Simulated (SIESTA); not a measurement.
SiC (Moissanite 3C):

```xyz
2
Lattice="0.0000 2.1790 2.1790 2.1790 0.0000 2.1790 2.1790 2.1790 0.0000" Properties=species:S:1:pos:R:3 pbc="T T T"
Si    0.0000    0.0000    0.0000
C     3.2685    3.2685    3.2685
```

Base run:

```yaml
Program: SIESTA 5.4.2
Functional: BLYP
Potentials_or_basis: PseudoDojo 0.4 standard (PBE files)
Basis: DZP (energy shift 0.003 Ry)
Grid_cutoff: 500 Ry
Energy_shift: 0.003 Ry
k_mesh: 10 × 10 × 10
Occupations: fermi-dirac, width 0.05 eV
Spin: no spin polarisation
```

Its results: band gap on the k mesh 1.68 eV, indirect (least direct gap 4.83 eV); pressure 13.0 GPa.

Task: The run is repeated on the same cell with these changes: functional from BLYP to vdW-DF-cx. What comes out?

Result: Band gap on the k mesh 1.31 eV, indirect (least direct gap 4.52 eV); pressure 5.0 GPa.

Caveats: the potentials were made for another functional, which shifts forces and pressure; the basis of atomic orbitals isn't converged, which shifts pressures, moduli and gaps.

Wall-clock times with 2 atoms in the input: BLYP band structure, 43 s; vdW-DF-cx band structure, 62 s. They ran on one thread of Arm Neoverse V1. Launch command of the longer: `siesta SiC.fdf > SiC.out 2>&1`. This isn't a like-for-like benchmark. The hosts were shared with other jobs.
